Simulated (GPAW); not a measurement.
Runs of GPAW 26.7.0 on HfN. Symmetry: Fm-3m, No. 225, cubic system. Conventional cell: a = 4.512 Å, b = 4.512 Å, c = 4.512 Å, α = 90.00°, β = 90.00°, γ = 90.00°. Hf (site symmetry m-3m) is surrounded by 6 N at 2.26 Å. Around N (site symmetry m-3m) lie 6 Hf at 2.26 Å. 

```tsv
task	level	potentials or basis	cell	k mesh	smearing	optimizer	fmax	max steps	convergence	eigensolver	gap on the mesh (eV)	pressure (GPa)	V0 of scaled cells (Å³/atom)	relaxed volume (Å³/atom)	B0 (GPa)
equation of state	revPBE+D3	the program's PAW data sets (release 1.2.1) made for this functional, pw	as given	8 × 8 × 8	fermi-dirac 0.05 eV	-	-	-	-	-	-	-	(b)	-	283
equation of state	PBE+D3(BJ)	GPAW PAW data sets (gpaw-data 1.2.1), pw	as given	8 × 8 × 8	fermi-dirac 0.05 eV	-	-	-	-	-	-	-	11.56	-	282
single point	PBE	GPAW PAW data sets (gpaw-data 1.2.1), pw	as given	10 × 10 × 10	gaussian 0.012 eV	-	-	-	-	-	none	6.7	-	-	-
relaxation of cell and atoms	LDA	the program's PAW data sets (release 1.2.1) made for this functional, pw	relaxed	10 × 10 × 10	fermi-dirac 0.05 eV	BFGS	0.01 eV/Å	40	density=1e-05 forces=0.0001	-	none	0.0	-	(a)	-
single point	PBE	GPAW PAW data sets (gpaw-data 1.2.1), pw	as given	10 × 10 × 10	gaussian 0.027 eV	-	-	-	-	-	none	6.7	-	-	-
single point	PBE	GPAW PAW data sets (gpaw-data 1.2.1), pw	as given	10 × 10 × 10	gaussian 0.028 eV	-	-	-	-	-	none	6.7	-	-	-
relaxation of cell and atoms	BLYP+D3(BJ)	PAW data sets generated in the run's folder for this functional, pw	relaxed	10 × 10 × 10	fermi-dirac 0.05 eV	BFGS	0.02 eV/Å	60	density=1e-05 forces=0.0001	davidson	none	0.2	-	11.49	-
single point	PBE	GPAW PAW data sets (gpaw-data 1.2.1), pw	as given	10 × 10 × 10	gaussian 0.022 eV	-	-	-	-	-	none	6.7	-	-	-
```

Alike in all rows: no spin polarisation; cutoff (eV) 800.

Q: Estimate the missing entries.

A: (a) 11.13; (b) 11.50.

Caveats: the real-space grid changes only in steps as the cell moves (some runs); pairwise dispersion overbinds metals, which lowers pressure and volume (some runs).

A k mesh can miss the band edges, and the runs leave out spin-orbit coupling on Hf.

A gap of «none» marks a metal or a gap under the smearing width.

Not every run made on this cell is shown here.

Wall times with 2 atoms in the input: PBE single point (4 runs), 18 s each; BLYP+D3(BJ) cell relaxation, 44 s; LDA cell relaxation, 78 s; PBE+D3(BJ) equation of state, 1.8 min; revPBE+D3 equation of state, 1.8 min. They ran on one thread of Arm Neoverse V1 or Arm Neoverse V2. The times give a sense of scale, and aren't a controlled comparison. The hosts were shared with other jobs.
